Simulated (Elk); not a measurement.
# RbAu (Pm-3m) in Elk: reference runs

Reference runs on RbAu: the cell as given and a disturbed copy.

All numbers are computed with Elk 11.2.3 (patched build); they aren't measurements. Logs are shortened: lines on timing, memory, paths and dates and some standing lists are left out, and cuts for length are marked.

**1. The crystal as given**

Symmetry: Pm-3m, No. 221, cubic system. Conventional cell: a = 4.098 Å, b = 4.098 Å, c = 4.098 Å, α = 90.00°, β = 90.00°, γ = 90.00°. Au (site symmetry m-3m) is surrounded by 8 Rb at 3.55 Å. Rb (site symmetry m-3m) has 8 Au at 3.55 Å as nearest neighbours.

**2. Single point, PBE**

elk.in

```
tasks
  0
  33
  43
  53

xctype
  20

rgkmax
  10.0

gmaxvr
  20.0

lmaxapw
  10

lmaxo
  8

nrmtscf
  1.5

nxlo
  2

lorbcnd
  .true.

nempty
  8

epspot
  1e-06

epsengy
  1e-05

maxscl
  120

stype
  3

swidth
  0.001837466

tforce
  .true.

plot3d
  0 0 0
  1 0 0
  0 1 0
  0 0 1
  21 21 21

tshift
  .false.

sppath
  './'

avec
  7.74409765872 0.00000000000 0.00000000000
  0.00000000000 7.74409765872 0.00000000000
  0.00000000000 0.00000000000 7.74409765872

atoms
  2
  'Au.in'
  1
  0.0000000000 0.0000000000 0.0000000000   0.000 0.000 0.000
  'Rb.in'
  1
  0.5000000000 0.5000000000 0.5000000000   0.000 0.000 0.000

ngridk
  7 7 7
```

Au.in

```
 'Au'                                       : spsymb
 'gold'                                     : spname
  -79.0000                                  : spzn
   359048.0562                              : spmass
  0.225018E-06    2.8000    44.0868    700    : rminsp, rmt, rmaxsp, nrmt
  22                                        : nstsp
   1   0   1   2.00000  T                   : nsp, lsp, ksp, occsp, spcore
   2   0   1   2.00000  T
   2   1   1   2.00000  T
   2   1   2   4.00000  T
   3   0   1   2.00000  T
   3   1   1   2.00000  T
   3   1   2   4.00000  T
   3   2   2   4.00000  T
   3   2   3   6.00000  T
   4   0   1   2.00000  T
   4   1   1   2.00000  T
   4   1   2   4.00000  T
   4   2   2   4.00000  T
   4   2   3   6.00000  T
   4   3   3   6.00000  F
   4   3   4   8.00000  F
   5   0   1   2.00000  T
   5   1   1   2.00000  F
   5   1   2   4.00000  F
   5   2   2   4.00000  F
   5   2   3   6.00000  F
   6   0   1   1.00000  F
   1                                        : apword
    0.1500   0  F                           : apwe0, apwdm, apwve
   0                                        : nlx
   7                                        : nlorb
   0   2                                    : lorbl, lorbord
    0.1500   0  F                           : lorbe0, lorbdm, lorbve
    0.1500   1  F
   1   2                                    : lorbl, lorbord
    0.1500   0  F                           : lorbe0, lorbdm, lorbve
    0.1500   1  F
   2   2                                    : lorbl, lorbord
    0.1500   0  F                           : lorbe0, lorbdm, lorbve
    0.1500   1  F
   3   2                                    : lorbl, lorbord
    0.1500   0  F                           : lorbe0, lorbdm, lorbve
    0.1500   1  F
   3   2                                    : lorbl, lorbord
    0.1500   0  F                           : lorbe0, lorbdm, lorbve
   -2.9275   0  T
   1   2                                    : lorbl, lorbord
    0.1500   0  F                           : lorbe0, lorbdm, lorbve
   -2.0422   0  T
   2   2                                    : lorbl, lorbord
    0.1500   0  F                           : lorbe0, lorbdm, lorbve
   -0.2406   0  T
```

Rb.in

```
 'Rb'                                       : spsymb
 'rubidium'                                 : spname
  -37.0000                                  : spzn
   155798.2686                              : spmass
  0.328798E-06    2.6000    62.8187    600    : rminsp, rmt, rmaxsp, nrmt
  13                                        : nstsp
   1   0   1   2.00000  T                   : nsp, lsp, ksp, occsp, spcore
   2   0   1   2.00000  T
   2   1   1   2.00000  T
   2   1   2   4.00000  T
   3   0   1   2.00000  T
   3   1   1   2.00000  T
   3   1   2   4.00000  T
   3   2   2   4.00000  T
   3   2   3   6.00000  T
   4   0   1   2.00000  F
   4   1   1   2.00000  F
   4   1   2   4.00000  F
   5   0   1   1.00000  F
   1                                        : apword
    0.1500   0  F                           : apwe0, apwdm, apwve
   0                                        : nlx
  5    : nlorb
   0   2                                    : lorbl, lorbord
    0.1500   0  F                           : lorbe0, lorbdm, lorbve
    0.1500   1  F
   1   2                                    : lorbl, lorbord
    0.1500   0  F                           : lorbe0, lorbdm, lorbve
    0.1500   1  F
   0   2                                    : lorbl, lorbord
    0.1500   0  F                           : lorbe0, lorbdm, lorbve
   -1.1744   0  T
   1   2                                    : lorbl, lorbord
    0.1500   0  F                           : lorbe0, lorbdm, lorbve
   -0.5784   0  T
   2   2
    0.3000   0  F
    0.3000   1  F
```

Potentials or basis: APW+lo converged.

On the command line:

```
$ OMP_NUM_THREADS=2 elk
```

INFO.OUT:

```text
┌─────────────────────────┐
│ Elk code version 11.2.3 │
└─────────────────────────┘

All units are atomic (Hartree, Bohr, etc.)

┌─────────────────────────────────────────────────┐
│ Ground-state run starting from atomic densities │
└─────────────────────────────────────────────────┘

Lattice vectors :
   7.744097659       0.000000000       0.000000000
   0.000000000       7.744097659       0.000000000
   0.000000000       0.000000000       7.744097659

Reciprocal lattice vectors :
  0.8113515072       0.000000000       0.000000000
   0.000000000      0.8113515072       0.000000000
   0.000000000       0.000000000      0.8113515072

Unit cell volume      :    464.4216566
Brillouin zone volume :   0.5341056126

Muffin-tin inner radius fraction :   0.1000000000E-01

Nuclei treated as point charges

Species : 1 (Au)
 parameters loaded from : Au.in
 name : gold
 nuclear charge    :   -79.00000000
 electronic charge :    79.00000000
 atomic mass :    359048.0562
 muffin-tin radius :    2.800000000
 number of radial points in muffin-tin :   1049
 inner part over the whole radius :   0.9883614221E-02
 number on inner part of muffin-tin    :    760
 approximate nuclear radius :   0.1033733540E-03
 number of mesh points to nuclear radius :    410
 atomic positions (lattice), magnetic fields (Cartesian) :
  1 :   0.00000000  0.00000000  0.00000000    0.00000000  0.00000000  0.00000000

Species : 2 (Rb)
 parameters loaded from : Rb.in
 name : rubidium
 nuclear charge    :   -37.00000000
 electronic charge :    37.00000000
 atomic mass :    155798.2686
 muffin-tin radius :    2.600000000
 number of radial points in muffin-tin :    897
 inner part over the whole radius :   0.9876633234E-02
 number on inner part of muffin-tin    :    643
 approximate nuclear radius :   0.7999050501E-04
 number of mesh points to nuclear radius :    326
 atomic positions (lattice), magnetic fields (Cartesian) :
  1 :   0.50000000  0.50000000  0.50000000    0.00000000  0.00000000  0.00000000

Total number of atoms per unit cell :    2
Total muffin-tin volume :    165.5744992
 ratio of muffin-tin to unit cell volume :   0.3565176103

Spin treatment :
 spin-unpolarised

Number of Bravais lattice symmetries :   48
Number of crystal symmetries         :   48
Crystal has inversion symmetry
Real symmetric eigensolver will be used

k-point grid :      7     7     7
k-point offset :    0.000000000       0.000000000       0.000000000
k-point set is reduced with full crystal symmetry group
Total number of k-points :       20
[... 89 lines left out ...]
  species : 2 (Rb)
   atom 1                    :    35.35957703     (  0.9229410472E-04)
 total in muffin-tins        :    113.3627538
 total calculated charge     :    115.9998263
 total charge                :    116.0000000
 error                       :   0.1736585738E-03

┌─────────────────┐
│ Loop number : 2 │
└─────────────────┘

Energies :
 Fermi                       :     0.78487756557155E-02
 sum of occupied eigenvalues :     -13485.293591486
 electron kinetic            :      24949.812294636
 core electron kinetic       :      24032.659003893
 Coulomb                     :     -46513.735534155
 Coulomb potential           :     -37825.530940764
 nuclear-nuclear             :     -1696.7729913659
 electron-nuclear            :     -51833.119326546
 Madelung                    :     -27600.970063773
 xc potential                :     -609.57494535820
 exchange                    :     -459.50960254837
 correlation                 :     -6.6459921451249
 electron entropic           :    -0.70984809449815E-07
 total energy                :     -22030.078834284
[... 9 lines left out ...]
Charges :
 core                        :    76.00000000
 valence                     :    40.00000000
 interstitial                :    2.633437374
 muffin-tins (core leakage)
  species : 1 (Au)
   atom 1                    :    78.00662688     (  0.1022081972E-03)
  species : 2 (Rb)
   atom 1                    :    35.35993575     (  0.9227276185E-04)
 total in muffin-tins        :    113.3665626
 total calculated charge     :    115.9998265
 total charge                :    116.0000000
 error                       :   0.1735320978E-03

RMS change in Kohn-Sham potential (target) :   0.1459416789     (  0.1000000000E-05)
Absolute change in total energy (target)   :   0.2993949023     (  0.1000000000E-04)

[... 14 loops left out; their totals and residuals stand in TOTENERGY.OUT and RMSDVS.OUT ...]

┌──────────────────┐
│ Loop number : 17 │
└──────────────────┘

Energies :
 Fermi                       :     0.13438920926346
 sum of occupied eigenvalues :     -13474.538584442
 electron kinetic            :      24954.096378396
 core electron kinetic       :      24032.655498282
 Coulomb                     :     -46517.124190591
 Coulomb potential           :     -37818.926963111
 nuclear-nuclear             :     -1696.7729913659
 electron-nuclear            :     -51845.658139615
 Madelung                    :     -27607.660709035
 xc potential                :     -609.70799972645
 exchange                    :     -459.74271468923
 correlation                 :     -6.6498814271461
 electron entropic           :    -0.27971949540320E-07
 total energy                :     -22029.420408340
[... 9 lines left out ...]
Charges :
 core                        :    76.00000000
 valence                     :    40.00000000
 interstitial                :    2.472219404
 muffin-tins (core leakage)
  species : 1 (Au)
   atom 1                    :    78.11787404     (  0.9766390994E-04)
  species : 2 (Rb)
   atom 1                    :    35.40990656     (  0.9193274069E-04)
 total in muffin-tins        :    113.5277806
 total calculated charge     :    115.9998291
 total charge                :    116.0000000
 error                       :   0.1709282999E-03

RMS change in Kohn-Sham potential (target) :   0.7044357279E-08 (  0.1000000000E-05)
Absolute change in total energy (target)   :   0.4736262781E-05 (  0.1000000000E-04)

Convergence targets achieved

┌──────────────────┐
│ Loop number : 18 │
└──────────────────┘

Energies :
 Fermi                       :     0.13438920979780
 sum of occupied eigenvalues :     -13474.538584326
 electron kinetic            :      24954.096378491
 core electron kinetic       :      24032.655498385
 Coulomb                     :     -46517.124190588
 Coulomb potential           :     -37818.926963141
 nuclear-nuclear             :     -1696.7729913659
 electron-nuclear            :     -51845.658139561
 Madelung                    :     -27607.660709017
 xc potential                :     -609.70799967558
 exchange                    :     -459.74271468785
 correlation                 :     -6.6498814271928
 electron entropic           :    -0.27971951769445E-07
 total energy                :     -22029.420408240
[... 9 lines left out ...]
Charges :
 core                        :    76.00000000
 valence                     :    40.00000000
 interstitial                :    2.472219406
 muffin-tins (core leakage)
  species : 1 (Au)
   atom 1                    :    78.11787404     (  0.9766391094E-04)
  species : 2 (Rb)
   atom 1                    :    35.40990656     (  0.9193273721E-04)
 total in muffin-tins        :    113.5277806
 total calculated charge     :    115.9998291
 total charge                :    116.0000000
 error                       :   0.1709283010E-03

┌──────────────────────────────┐
│ Self-consistent loop stopped │
└──────────────────────────────┘

Wrote STATE.OUT

Warning : forces can be off the total's slope at a low rgkmax or by a GGA

Forces :
 species :    1 (Au)
  atom :    1
   Hellmann-Feynman          :    -0.00000000    0.00000000    0.00000000
   IBS                       :     0.00000000   -0.00000000    0.00000000
   total force               :     0.00000000    0.00000000    0.00000000
   total magnitude           :     0.00000000
 species :    2 (Rb)
  atom :    1
   Hellmann-Feynman          :    -0.00000000    0.00000000    0.00000000
   IBS                       :     0.00000000   -0.00000000    0.00000000
   total force               :    -0.00000000   -0.00000000    0.00000000
   total magnitude           :     0.00000000
```

It took 55 s on 2 threads of Arm Neoverse V2, shared host; peak memory 0.24 GiB.

What came out:

```
Free energy            : -599451.0675 eV
Band gap on the k mesh : 1.11 eV, indirect (least direct gap 2.35 eV)
```

Levels at points of the mesh, in eV from the valence-band top:
| k point | band 17 | band 18 | band 19 | band 20 | band 21 | band 22 | band 23 | band 24 |
| --- | --- | --- | --- | --- | --- | --- | --- | --- |
| (0.00, 0.00, 0.00) | -2.52 | -2.02 | -2.02 | -2.02 | 5.22 | 5.22 | 6.87 | 6.87 |

Caveat: spin-orbit coupling is left out, which moves the levels of the heavy elements; an odd mesh through Γ misses points on the zone boundary, where band edges often lie; forces at this basis size can be off by some per cent.

**3. Single point, PBE (atoms moved at random, drawn with an rms of 0.05 Å)**

elk.in

```
tasks
  0

xctype
  20

rgkmax
  10.0

gmaxvr
  20.0

lmaxapw
  10

lmaxo
  10

nrmtscf
  1.5

nxlo
  2

lorbcnd
  .true.

nempty
  8

epspot
  1e-06

epsengy
  1e-05

maxscl
  120

stype
  3

swidth
  0.001837466

tforce
  .true.

sppath
  './'

avec
  7.74409765872 0.00000000000 0.00000000000
  0.00000000000 7.74409765872 0.00000000000
  0.00000000000 0.00000000000 7.74409765872

atoms
  2
  'Au.in'
  1
  0.0004550000 0.0009110000 -0.0010160000   0.000 0.000 0.000
  'Rb.in'
  1
  0.4988870000 0.5020040000 0.4906010000   0.000 0.000 0.000

ngridk
  7 7 7
```

Au.in is that of step 2.

Rb.in is that of step 2.

Potentials or basis: APW+lo converged.

On the command line:

```
$ OMP_NUM_THREADS=2 elk
```

Run time: 22 min. Hardware: 2 threads of Arm Neoverse V2, shared host; peak memory 0.46 GiB.

Results (log left out):

```yaml
Free_energy: -599451.0668 eV
Largest_force: 0.038 eV/Å
Band_gap_on_the_k_mesh: 1.11 eV, indirect (least direct gap 2.35 eV)
```

Forces on the atoms (eV/Å):
```
Au  -0.007  0.005 -0.037
Rb   0.007 -0.005  0.037
```

Levels at points of the mesh, in eV from the valence-band top:
```
           k point  band 16  band 17  band 18  band 19  band 20  band 21  band 22  band 23  band 24
(0.00, 0.00, 0.00)    -2.52    -2.52    -2.02    -2.02    -2.02     5.21     5.22     6.87     6.87
```

Caveat: spin-orbit coupling is left out, which moves the levels of the heavy elements; an odd mesh through Γ misses points on the zone boundary, where band edges often lie; forces at this basis size can be off by some per cent.
